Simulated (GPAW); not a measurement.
# MoSe2 (P6_3/mmc) in GPAW: further runs

The runs below take MoSe2 through band structure, with RPBE, PW91, OLYP.

Program: GPAW 26.7.0. These are calculated values, not measurements. Logs are shortened: lines on timing, memory, paths and dates and some standing lists are left out, and cuts for length are marked. The log counts tension as positive stress, the text compression.

**1. The structure**

It takes space group P6_3/mmc (No. 194, hexagonal). The conventional cell has a = 3.288 Å, b = 3.288 Å, c = 12.900 Å, α = 90.00°, β = 90.00°, γ = 120.00°. Mo (site symmetry -6m2) is surrounded by 6 Se at 2.49 Å. Around Se (site symmetry 3m) lie 3 Mo at 2.49 Å.

**2. Band structure, RPBE, spin-orbit coupling, no magnetisation**

Input file run.py:

```python
import numpy as np
from ase import Atoms
from ase.dft.bandgap import bandgap
from ase.io import write
from ase.units import GPa
from gpaw import GPAW, PW
from gpaw.spinorbit import soc_eigenstates

atoms = Atoms(['Mo', 'Mo', 'Se', 'Se', 'Se', 'Se'],
              cell=[[3.288, 0.0, 0.0],
                    [-1.644, 2.8474915276, 0.0],
                    [0.0, 0.0, 12.9]],
              scaled_positions=[[0.6666666667, 0.3333333333, 0.75],
                                [0.3333333333, 0.6666666667, 0.25],
                                [0.6666666667, 0.3333333333, 0.375],
                                [0.3333333333, 0.6666666667, 0.875],
                                [0.6666666667, 0.3333333333, 0.125],
                                [0.3333333333, 0.6666666667, 0.625]],
              pbc=True)

calc = GPAW(mode=PW(600),
            xc='RPBE',
            kpts={'size': (6, 6, 2), 'gamma': True},
            occupations={'name': 'fermi-dirac', 'width': 0.05},
            nbands=46,
            convergence={'density': 1e-05, 'energy': 1e-05},
            maxiter=150,
            txt='gpaw.txt')
atoms.calc = calc
energy = atoms.get_potential_energy()
forces = atoms.get_forces()
stress = atoms.get_stress()
calc.write('gs.gpw')
write('result.traj', atoms)
print(f'Energy: {energy:.6f} eV')
print('Forces (eV/A):')
print(forces.round(4))
print('Stress (GPa):', (stress / GPa).round(3))
print('Fermi level:', round(calc.get_fermi_level(), 4), 'eV')
print(f'Gap: {bandgap(calc)[0]:.4f} eV, direct: {bandgap(calc, direct=True)[0]:.4f} eV')

path = atoms.cell.bandpath('GMKGALHA,LM,KH', npoints=80, eps=1e-4)
bs_calc = calc.fixed_density(kpts=path, symmetry='off', nbands=71,
                             convergence={'bands': 'CBM+6.0', 'eigenstates': 1e-6}, txt='bands.txt')
bs = bs_calc.band_structure()
bs.write('bs.json')
print(f'Gap on the path: {bandgap(bs_calc)[0]:.4f} eV')

soc = soc_eigenstates(bs_calc, theta=90, phi=45)
np.savetxt('soc_bands.dat', soc.eigenvalues(), fmt='%.4f')
mesh = soc_eigenstates('gs.gpw', theta=90, phi=45)
np.savetxt('soc_mesh.dat', mesh.eigenvalues(), fmt='%.4f')
print('Fermi level with spin-orbit coupling:', round(mesh.fermi_level, 4), 'eV')
```

Potentials or basis: the program's PAW data sets (release 1.2.1) made for this functional, pw.

Command:

```bash
$ OMP_NUM_THREADS=1 python run.py
```

gpaw.txt:

```text
__  _  _
 | _ |_)|_||  |
 |__||  | ||/\| - 26.7.0

Input parameters:
  mode=PW(ecut=600.0),
  convergence={'density': 1e-05, 'energy': 1e-05},
  kpts=MonkhorstPack(size=(6, 6, 2), gamma=True),
  maxiter=150,
  nbands=46,
  occupations=Occupations(name='fermi-dirac', width=0.05),
  xc=XC(name='RPBE')

Diagonalizing LCAO Hamiltonian
Converting LCAO to pw mode

        Se

           Mo

        Se

           Se

        Mo

           Se

Atoms  # Å, Bohr magnetons
|   | symbol |         x |        y |         z |    initial magnetic moments |
|---|--------|-----------|----------|-----------|-----------------------------|
| 0 |     Mo |  1.644000 | 0.949164 |  9.675000 | ( 0.0000,  0.0000,  0.0000) |
| 1 |     Mo | -0.000000 | 1.898328 |  3.225000 | ( 0.0000,  0.0000,  0.0000) |
| 2 |     Se |  1.644000 | 0.949164 |  4.837500 | ( 0.0000,  0.0000,  0.0000) |
| 3 |     Se | -0.000000 | 1.898328 | 11.287500 | ( 0.0000,  0.0000,  0.0000) |
| 4 |     Se |  1.644000 | 0.949164 |  1.612500 | ( 0.0000,  0.0000,  0.0000) |
| 5 |     Se | -0.000000 | 1.898328 |  8.062500 | ( 0.0000,  0.0000,  0.0000) |

Unit cell  # Å
| periodic |         x |        y |         z |   lengths |     angles |
|----------|-----------|----------|-----------|-----------|------------|
|      yes |  3.288000 | 0.000000 |  0.000000 |  3.288000 |  90.000000 |
|      yes | -1.644000 | 2.847492 |  0.000000 |  3.288000 |  90.000000 |
|      yes |  0.000000 | 0.000000 | 12.900000 | 12.900000 | 120.000000 |

Number of symmetries: 12
Symmetry operations  # r_c * U_cc + t_c -> r_c
|    | kind |            matrix            |
|----|------|------------------------------|
|  0 |  σ   |  1, 1, 0,  0,-1, 0,  0, 0, 1 |
|  1 |  S6  |  1, 1, 0, -1, 0, 0,  0, 0,-1 |
|  2 |  E   |  1, 0, 0,  0, 1, 0,  0, 0, 1 |
|  3 |  C2  |  1, 0, 0, -1,-1, 0,  0, 0,-1 |
|  4 |  C2  |  0, 1, 0,  1, 0, 0,  0, 0,-1 |
|  5 |  C3  |  0, 1, 0, -1,-1, 0,  0, 0, 1 |
|  6 |  S6  |  0,-1, 0,  1, 1, 0,  0, 0,-1 |
|  7 |  σ   |  0,-1, 0, -1, 0, 0,  0, 0, 1 |
|  8 |  σ   | -1, 0, 0,  1, 1, 0,  0, 0, 1 |
|  9 |  i   | -1, 0, 0,  0,-1, 0,  0, 0,-1 |
| 10 |  C3  | -1,-1, 0,  1, 0, 0,  0, 0, 1 |
| 11 |  C2  | -1,-1, 0,  0, 1, 0,  0, 0,-1 |

BZ-sampling:
  Number of BZ points: 72
  Number of IBZ points: 14

  Monkhorst-Pack size: [6, 6, 2]
  Monkhorst-Pack shift: [0.08333333333333333, 0.08333333333333333, 0.25]

K-points  # in reciprocal-cell coordinates
|     |                                coordinates |     weight |
|-----|--------------------------------------------|------------|
|   0 | (  0.00000000,   0.00000000,   0.00000000) | 0.01388889 |
|   1 | (  0.00000000,   0.00000000,   0.50000000) | 0.01388889 |
|   2 | (  0.16666667,   0.00000000,   0.00000000) | 0.08333333 |
|   3 | (  0.16666667,   0.00000000,   0.50000000) | 0.08333333 |
|   4 | (  0.33333333,  -0.16666667,   0.00000000) | 0.08333333 |
|   5 | (  0.33333333,  -0.16666667,   0.50000000) | 0.08333333 |
|   6 | (  0.33333333,   0.00000000,   0.00000000) | 0.08333333 |
|   7 | (  0.33333333,   0.00000000,   0.50000000) | 0.08333333 |
|   8 | (  0.33333333,   0.33333333,   0.00000000) | 0.02777778 |
|   9 | (  0.33333333,   0.33333333,   0.50000000) | 0.02777778 |
| ... |                                            |            |
|  13 | (  0.50000000,   0.50000000,   0.50000000) | 0.04166667 |

Plane wave coefficients: 4083
Cutoff: 600.0 eV

Spin-components: 1 (collinear spins)
Bands:           46
Projectors:      32
Spin-degeneracy: 2
Datatype:        complex128

Parallelization:
  kpt:    1
  domain: 1
  band:   1

Density:
  Valence electrons: 52.0
  Components: 1
  Grid points: [20 20 75]
  Charge: 0.0  # |e|

Potential:
  Grid points: [20 20 75]

species:
  Mo:
    name:    Molybdenum
    Z:       42.0
    valence: 14
    core:    28
    charge:  0.0  # [|e|]
    compensation charges:
      type: gauss
      rc: 0.38  # [Å]
      lmax: 2
    cutoffs:
      filter: 2.16  # [Å]
      core: 1.42  # [Å]
    projectors
    | kind |    occ | energy [eV] | rcut [Å] |
    |------|--------|-------------|----------|
    |   4s |  2.000 |     -64.254 |    1.238 |
    |   5s |  1.000 |      -3.985 |    1.238 |
    |   4p |  6.000 |     -38.450 |    1.296 |
    |   5p |  0.000 |      -1.035 |    1.296 |
    |   4d |  5.000 |      -3.699 |    1.296 |
    |    d |        |      23.512 |    1.296 |

    Using partial waves for Mo as LCAO basis

  Se:
    name:    Selenium
    Z:       34.0
    valence: 6
    core:    28
    charge:  0.0  # [|e|]
    compensation charges:
      type: gauss
      rc: 0.27  # [Å]
      lmax: 2
    cutoffs:
      filter: 1.77  # [Å]
      core: 2.67  # [Å]
    projectors
    | kind |    occ | energy [eV] | rcut [Å] |
    |------|--------|-------------|----------|
    |   4s |  2.000 |     -17.221 |    0.847 |
    |   4p |  4.000 |      -6.481 |    1.005 |
    |    s |        |       9.991 |    0.847 |
    |    p |        |      20.730 |    1.005 |
    |    d |        |       0.000 |    0.847 |

    Using partial waves for Se as LCAO basis

Reference energy: -484722.879292  # eV

eigensolver:
  PPCG
  Converge bands: occupied
  niter=2

density mixing:
  MSR1-Mixer
  Pratt-step length: 0.05
  Maximum mixing coefficient: 0.75
  Old densities: 10
  SVD Regularization: 0.005
  Good broyden scale: 1.0
  Trust region scale: 1.0
  Backstep threshold: 4.0
  History deletion threshold: 6.0
  Fourier metric: weight=20.0, sigma=0.015

occupation numbers:
  Fermi-Dirac:
    width: 0.0500  # eV

poisson solver:
  ecut: 4800.0  # eV

xc functional:
  name: RPBE with 2 nearest neighbor stencil

convergence criteria:
- Maximum integral of absolute [dens]ity change: 1e-05 electrons / valence electron
- Maximum [total energy] change in last 3 cyles: 1e-05 eV / valence electron
- Maximum integral of absolute [eigenst]ate change: 4e-08 eV^2 / valence electron
maximum number of iterations: 150

SCF iterations
|iter     | |      energy | eigst |  dens |
|---------|-|-------------|-------|-------|
|iter:   1| |  -39.593159 | +0.50 |       |
|iter:   2| |  -39.052202 | -1.42 | -1.03 |
|iter:   3| |  -37.781834 | -1.35 | -1.10 |
|iter:   4| |  -37.653735 | -1.96 | -1.44 |
|iter:   5| |  -37.659053 | -2.75 | -1.81 |
|iter:   6| |  -37.701304 | -2.93 | -2.05 |
|iter:   7| |  -37.649455 | -3.20 | -2.02 |
|iter:   8| |  -37.649526 | -5.06 | -3.08 |
|iter:   9| |  -37.649549c| -5.80 | -3.45 |
|iter:  10| |  -37.649550c| -7.11 | -4.24 |
|iter:  11| |  -37.649550c| -7.50c| -4.81 |
|iter:  12| |  -37.649550c| -7.93c| -5.36c|

Converged in 12 steps
Energy contributions relative to reference atoms: (reference = -484722.879292)

Energy contributions:
  Kinetic:          31.324600
  Coulomb:         -37.219475
  Zero:             -0.773654
  External:          0.000000
  Xc:              -30.981014
  Entropy:          -0.000013
  Spinorbit:         0.000000
  ----------------------------
  Free energy:     -37.649557
  Extrapolated:    -37.649550

dipole moment: (0.000024, 0.000042, 0.000192)  # |e|*Ang

Fermi level: 8.918
Eigenvalues  # (at kpt = [0.000, 0.000, 0.000])
| band index |      eig [eV] | occ [0-2] |
|------------|---------------|-----------|
|          0 |       -52.814 |     2.000 |
|        ... |               |           |
|         18 |         5.637 |     2.000 |
|         19 |         6.690 |     2.000 |
|         20 |         6.690 |     2.000 |
|         21 |         6.728 |     2.000 |
|         22 |         6.728 |     2.000 |
|         23 |         7.479 |     2.000 |
[... 8 lines left out ...]
|         32 |        11.402 |     0.000 |
|         33 |        11.402 |     0.000 |
|        ... |               |           |
|         45 |        21.166 |     0.000 |

Gap: 0.883 eV
Transition (v -> c):
  (s=0, k=0, n=25, [0.00, 0.00, 0.00]) -> (s=0, k=8, n=26, [0.33, 0.33, 0.00])
Direct/indirect transitions are different
Direct gap: 1.359 eV
Transition at: (s=0, k=8, n=25, [0.33, 0.33, 0.00])

Forces  # eV/Ang
|        x |        y |        z |
|----------|----------|----------|
|  0.00000 | -0.00000 |  0.00000 |  # Mo   0
| -0.00000 |  0.00000 | -0.00000 |  # Mo   1
|  0.00000 |  0.00000 |  1.21388 |  # Se   2
| -0.00000 | -0.00000 |  1.21385 |  # Se   3
|  0.00000 |  0.00000 | -1.21385 |  # Se   4
|  0.00000 | -0.00000 | -1.21388 |  # Se   5

Stress tensor  # eV/Ang^3
|         x |         y |         z |
|-----------|-----------|-----------|
| -0.054293 |  0.000000 |  0.000000 |
|  0.000000 | -0.054293 | -0.000000 |
|  0.000000 | -0.000000 | -0.089479 |

# Writing to gs.gpw (mode='')
```

stdout:

```text
Energy: -37.649550 eV
Forces (eV/A):
[[ 0.     -0.      0.    ]
 [-0.      0.     -0.    ]
 [ 0.      0.      1.2139]
 [-0.     -0.      1.2139]
 [ 0.      0.     -1.2139]
 [ 0.     -0.     -1.2139]]
Stress (GPa): [ -8.699  -8.699 -14.336  -0.      0.      0.   ]
Fermi level: 8.9176 eV
Gap: 0.8831 eV, direct: 1.3587 eV
Gap on the path: 0.8831 eV
Fermi level with spin-orbit coupling: 8.9223 eV
```

bands.txt:

```text
Diagonalizing LCAO Hamiltonian
Converting LCAO to pw mode
convergence criteria:
- Maximum integral of absolute [eigenst]ate change: 1e-06 eV^2 / valence electron
maximum number of iterations: 150

SCF iterations
|iter     | |      energy | eigst |  dens |
|---------|-|-------------|-------|-------|
|iter:   1| |             | +0.95 |       |
[... 86 lines left out ...]
         [0.        , 0.        , 0.5       ],
         [0.5       , 0.        , 0.5       ],
         [0.5       , 0.        , 0.25      ],
         [0.5       , 0.        , 0.        ],
         [0.33333333, 0.33333333, 0.        ],
         [0.33333333, 0.33333333, 0.16666667],
         [0.33333333, 0.33333333, 0.33333333],
         [0.33333333, 0.33333333, 0.5       ]])),
  maxiter=150,
  nbands=71,
  occupations=Occupations(name='fermi-dirac', width=0.05),
  symmetry=Symmetry(point_group=False, time_reversal=False),
  xc=XC(name='RPBE')
```

Wall time 3.7 min (1 thread of Intel Xeon Platinum 8488C (Sapphire Rapids), shared host); peak memory 0.81 GiB.

What came out:

- Free energy: -37.6496 eV
- Pressure: 10.6 GPa
- Largest force: 1.214 eV/Å
- Band gap on the k mesh: 0.86 eV, indirect (least direct gap 1.30 eV)
- Band gap along the path: 0.86 eV, indirect (least direct gap 1.30 eV)

Forces on the atoms (eV/Å):
```
Mo   0.000  0.000  0.000
Mo   0.000  0.000  0.000
Se   0.000  0.000  1.214
Se   0.000  0.000  1.214
Se   0.000  0.000 -1.214
Se   0.000  0.000 -1.214
```

Levels at the corners of the path, in eV from the valence-band top:
```
point  band 49  band 50  band 51  band 52  band 53  band 54  band 55  band 56
    Γ    -0.89    -0.89     0.00     0.00     2.26     2.26     2.31     2.31
    M    -1.20    -1.20    -1.18    -1.18     1.34     1.34     1.38     1.38
    K    -0.69    -0.69    -0.44    -0.44     0.86     0.86     0.88     0.88
    Γ    -0.89    -0.89     0.00     0.00     2.26     2.26     2.31     2.31
    A    -0.20    -0.20    -0.20    -0.20     2.28     2.28     2.28     2.28
    L    -1.22    -1.22    -1.22    -1.22     1.36     1.36     1.36     1.36
    H    -0.67    -0.67    -0.48    -0.48     0.86     0.86     0.88     0.88
    A    -0.20    -0.20    -0.20    -0.20     2.28     2.28     2.28     2.28
    L    -1.22    -1.22    -1.22    -1.22     1.36     1.36     1.36     1.36
    M    -1.20    -1.20    -1.18    -1.18     1.34     1.34     1.38     1.38
    K    -0.69    -0.69    -0.44    -0.44     0.86     0.86     0.88     0.88
    H    -0.67    -0.67    -0.48    -0.48     0.86     0.86     0.88     0.88
```

Caveat: the k mesh is coarse; spin-orbit coupling was added after a scalar SCF, so levels and gaps hold it while energy, forces, pressure and moments don't; this program's spin-orbit splittings come out too wide for heavy elements; the cell's inner coordinates are idealised or old, which leaves forces on the atoms; this functional lacks dispersion, which binds the layers, so the pressure and a relaxed spacing across them are unreliable.

**3. Band structure, PW91, spin-orbit coupling, no magnetisation**

Input file run.py:

```python
import numpy as np
from ase.dft.bandgap import bandgap
from ase.io import read, write
from ase.units import GPa
from gpaw import GPAW, PW, setup_paths
from gpaw.spinorbit import soc_eigenstates

setup_paths.insert(0, '.')

atoms = read('MoSe2.xyz')

calc = GPAW(mode=PW(600),
            xc='GGA_X_PW91+GGA_C_PW91',
            kpts={'size': (6, 6, 2), 'gamma': True},
            occupations={'name': 'fermi-dirac', 'width': 0.05},
            nbands=46,
            convergence={'density': 1e-05, 'energy': 1e-05},
            maxiter=150,
            txt='gpaw.txt')
atoms.calc = calc
energy = atoms.get_potential_energy()
forces = atoms.get_forces()
stress = atoms.get_stress()
calc.write('gs.gpw')
write('result.traj', atoms)
print(f'Energy: {energy:.6f} eV')
print('Forces (eV/A):')
print(forces.round(4))
print('Stress (GPa):', (stress / GPa).round(3))
print('Fermi level:', round(calc.get_fermi_level(), 4), 'eV')
print(f'Gap: {bandgap(calc)[0]:.4f} eV, direct: {bandgap(calc, direct=True)[0]:.4f} eV')

path = atoms.cell.bandpath('GMKGALHA,LM,KH', npoints=60, eps=1e-4)
bs_calc = calc.fixed_density(kpts=path, symmetry='off', nbands=71,
                             convergence={'bands': 'CBM+6.0', 'eigenstates': 1e-6}, txt='bands.txt')
bs = bs_calc.band_structure()
bs.write('bs.json')
print(f'Gap on the path: {bandgap(bs_calc)[0]:.4f} eV')

soc = soc_eigenstates(bs_calc, theta=54.7, phi=45)
np.savetxt('soc_bands.dat', soc.eigenvalues(), fmt='%.4f')
mesh = soc_eigenstates('gs.gpw', theta=54.7, phi=45)
np.savetxt('soc_mesh.dat', mesh.eigenvalues(), fmt='%.4f')
print('Fermi level with spin-orbit coupling:', round(mesh.fermi_level, 4), 'eV')
```

Input file MoSe2.xyz:

```xyz
6
Lattice="3.2880000000 0.0000000000 0.0000000000 -1.6440000000 2.8474915276 0.0000000000 0.0000000000 0.0000000000 12.9000000000" Properties=species:S:1:pos:R:3 pbc="T T T"
Mo     1.6440000002      0.9491638424      9.6750000000
Mo    -0.0000000002      1.8983276852      3.2250000000
Se     1.6440000002      0.9491638424      4.8375000000
Se    -0.0000000002      1.8983276852     11.2875000000
Se     1.6440000002      0.9491638424      1.6125000000
Se    -0.0000000002      1.8983276852      8.0625000000
```

Potentials or basis: PAW data sets generated in the run's folder for this functional, pw.

Command:

```bash
$ gpaw-setup -f GGA_X_PW91+GGA_C_PW91 Mo Se
$ OMP_NUM_THREADS=1 python run.py
```

Wall time 1.8 min (1 thread of Intel Xeon 6975P-C (Granite Rapids), shared host); peak memory 0.69 GiB.

The run converged. Its results:

```yaml
Free_energy: -40.4383 eV
Pressure: 8.0 GPa
Largest_force: 1.102 eV/Å
Band_gap_on_the_k_mesh: 0.84 eV, indirect (least direct gap 1.30 eV)
Band_gap_along_the_path: 0.83 eV, indirect (least direct gap 1.30 eV)
```

Forces in eV/Å, atoms in the order of the input:
```
Mo   0.000  0.000  0.000
Mo   0.000  0.000  0.000
Se   0.000  0.000  1.102
Se   0.000  0.000  1.102
Se   0.000  0.000 -1.102
Se   0.000  0.000 -1.102
```

Stress tensor (GPa, compression positive):
```
 6.34  0.00  0.00
 0.00  6.34  0.00
 0.00  0.00 11.37
```

Levels at the corners of the path, in eV from the valence-band top:
| point | band 48 | band 49 | band 50 | band 51 | band 52 | band 53 | band 54 | band 55 | band 56 | band 57 |
| --- | --- | --- | --- | --- | --- | --- | --- | --- | --- | --- |
| Γ | -1.07 | -0.89 | -0.89 | 0.00 | 0.00 | 2.25 | 2.25 | 2.30 | 2.30 | 2.52 |
| M | -1.33 | -1.19 | -1.19 | -1.19 | -1.19 | 1.32 | 1.32 | 1.36 | 1.36 | 1.69 |
| K | -2.43 | -0.71 | -0.71 | -0.46 | -0.46 | 0.84 | 0.84 | 0.86 | 0.86 | 1.75 |
| Γ | -1.07 | -0.89 | -0.89 | 0.00 | 0.00 | 2.25 | 2.25 | 2.30 | 2.30 | 2.52 |
| A | -1.75 | -0.20 | -0.20 | -0.20 | -0.20 | 2.26 | 2.26 | 2.26 | 2.26 | 2.54 |
| L | -1.34 | -1.21 | -1.21 | -1.21 | -1.21 | 1.34 | 1.34 | 1.34 | 1.34 | 1.83 |
| H | -2.58 | -0.69 | -0.69 | -0.50 | -0.50 | 0.84 | 0.84 | 0.87 | 0.87 | 2.19 |
| A | -1.75 | -0.20 | -0.20 | -0.20 | -0.20 | 2.26 | 2.26 | 2.26 | 2.26 | 2.54 |
| L | -1.34 | -1.21 | -1.21 | -1.21 | -1.21 | 1.34 | 1.34 | 1.34 | 1.34 | 1.83 |
| M | -1.33 | -1.19 | -1.19 | -1.19 | -1.19 | 1.32 | 1.32 | 1.36 | 1.36 | 1.69 |
| K | -2.43 | -0.71 | -0.71 | -0.46 | -0.46 | 0.84 | 0.84 | 0.86 | 0.86 | 1.75 |
| H | -2.58 | -0.69 | -0.69 | -0.50 | -0.50 | 0.84 | 0.84 | 0.87 | 0.87 | 2.19 |

Caveat: the k mesh is coarse; spin-orbit coupling was added after a scalar SCF, so levels and gaps hold it while energy, forces, pressure and moments don't; this program's spin-orbit splittings come out too wide for heavy elements; the cell's inner coordinates are idealised or old, which leaves forces on the atoms; this functional lacks dispersion, which binds the layers, so the pressure and a relaxed spacing across them are unreliable. As with any semilocal functional, this PW91 gap is likely too small.

[end of part 1 of 2]
